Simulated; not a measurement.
# Conduction electrons in Zn (P6_3/mmc)

```yaml
crystal:
  lattice:
    - [2.64667, 0.00000, 0.00000]
    - [-1.32333, 2.29208, 0.00000]
    - [0.00000, 0.00000, 4.68928]
  atoms:
    - { symbol: Zn, position: [0.33333, 0.66667, 0.25000] }
    - { symbol: Zn, position: [0.66667, 0.33333, 0.75000] }
```

Level of theory, where no other is named: r²SCAN, all-electron LAPW, scalar-relativistic. k mesh 14×14×8, fine mesh 24×24×12, Fermi-Dirac smearing of 0.100 eV, basis error target 1 meV/atom. The cell was relaxed by PAW under this functional, which moved its volume by -7 % from the database entry's.

Levels and slopes are solved on a 24×24×12 mesh, and each state is taken as quadratic over its cell.

**Question.** What is the density of states at the Fermi level, and which bare Sommerfeld coefficient follows?

**Answer.** N(E_F) = 0.179 states/eV/atom (both spins), so γ = (π²/3) k_B² N(E_F) = 0.422 mJ/(mol-atom K²) without electron-phonon or spin-fluctuation enhancement.

**Question.** What Drude plasma energy and σ/τ do the band velocities give?

**Answer.** (ħω_p,α)² = (e²/ε₀VN_k) Σ_nkσ (∂E/∂k_α)² δ(E − E_F) gives ħω_p = (7.86, 7.86, 10.28) eV along x, y, z, and σ/τ = ε₀ω_p² = 12.6×10²⁰ Ω⁻¹m⁻¹s⁻¹ along x. Weighted by the density of states, the mean Fermi speed is 1.44×10⁶ m/s; the surface has an area of 14.8 Å⁻² for each spin direction.

**Question.** Which bands cross the Fermi level, and what do they carry?

**Answer.** 

```tsv
band	filled part	N (states/eV/cell)	speed (10⁶ m/s)	5th to 95th percentile	area (Å⁻²)	filling
1	1.00	0.0135	1.05	0.32 to 1.60	0.41	nearly full
2	0.92	0.237	1.34	0.66 to 2.01	9.16	nearly full
3	0.08	0.106	1.72	0.52 to 2.17	5.21	nearly empty
```

**Question.** Map the plane k₃ = 1/2 of the mesh: how many bands lie under the Fermi level at each point, counted from the least on the plane?

**Answer.** k₁ runs to the right and k₂ upwards, each from −½ to ½ with 0 in the middle (the axes needn't be at right angles):
```
222222222222222222222222
222222222222222222222222
222222222222222222222222
222222222222222222220222
222222222222222222222222
222222222222222222222222
222222222222222222222222
222222222222222222222222
222222222222222222222222
222222222222222222222222
222222222222222222222222
222222222222222222222222
222222222222222222222222
222222222222222222222222
222222222222222222222222
222222222222222222222222
222222222222222222222222
222222222222222222222222
222222222222222222222222
222202222222222222222222
222222222222222222222222
222222222222222222222222
222222222222222222222222
222222222222222222222222
```

**Question.** On PAW files the program sums the optical response inside the mesh cells, interband lines and its own Drude term. Where does ε₁ rise through zero (a sharp plasmon if ε₂ is small there), and how much light is reflected?

**Answer.** 

```json
{"Fine mesh": "24, 24, 12", "Window top": "25 eV", "Line width": "0.15 eV", "Drude damping": "0.05 eV", "ε₁ rises through zero at x": "1.16, 13.25 eV", "ε₂ there x": "5.47, 0.66", "ε₁ rises through zero at z": "12.88 eV", "ε₂ there z": "0.72", "Plasma energy (x, y, z)": "8.21, 8.21, 10.99 eV", "Reflectivity at 1 eV, x-polarised": "0.9425", "Reflectivity at 2 eV, x-polarised": "0.7384", "Reflectivity at 3 eV, x-polarised": "0.8474"}
```

The plasma energy here is the program's own sum at the run's smearing; it differs from the value above by up to 7 %, through mesh and smearing.

**Question.** What does PAW give for the same cell?

**Answer.** N(E_F) = 0.179 states/eV/atom and ħω_p,x = 7.86 eV.

Limits of these numbers: filled d bands lie too high at this level, so their transitions start too early; these sums move with the mesh, by several per cent and more for small sheets; frozen-core PAW files fitted under PBE, their cores solved anew for the functional of the run.

Time and hardware: of two timed runs behind this (r2SCAN band structure; inputs of 2 atoms), the shorter took 3.7 min of wall time and the longer 6.3 min, on one thread of Intel Xeon Platinum 8488C (Sapphire Rapids). Launch command: `dft run input.yaml --threads 1 --pin off --max-ram 3072MiB --backend cpu --events-out ev --progress --plain --runs-dir out`. The hosts were shared, so the times are rough. The program was a development build.
